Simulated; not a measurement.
CoO: equation of state with PBEsol

The system is CoO.

```
Co O
1.0
     1.60222    0.92504    2.56647
    -1.60222    0.92504    2.56647
     0.00000   -1.85008    2.56647
Co O
1 1
Direct
  0.99898 0.99898 0.99898
  0.75102 0.75102 0.75102
```

Measurements of this composition are mostly on another form, of space group No. 225.

```
Program             : unnamed code
Task                : equation of state
Functional          : PBEsol
Potentials or basis : built-in PAW
Cutoff              : 420 eV
Density cutoff      : 1680 eV
k mesh              : 10 × 10 × 10
Occupations         : fermi-dirac, width 0.05 eV
Spin                : collinear spin, ferromagnetic start
Starting moments    : [2.0, 0.0] μB
```

- Equilibrium volume: 10.49 Å³/atom (rough: see the caveat)
- Bulk modulus at fixed shape and positions: 85 GPa (rough)

Energy against volume, from the lowest point:
```tsv
volume (Å³/atom)	energy (meV/atom)
10.727	0.00
10.955	4.22
11.183	11.15
11.411	20.98
11.640	33.72
11.868	49.24
12.096	67.49
```

All runs of the series together: 48 s on 2 threads of Arm Neoverse V2, with other jobs on the host.

Caveat: the fit is doubtful: noisy points or a state that changes with volume; the minimum lies near or beyond the end of the volumes run; the cell was scaled at fixed shape and fractional positions, which overstates the stiffness of a crystal with free parameters, most of all of layers and chains.
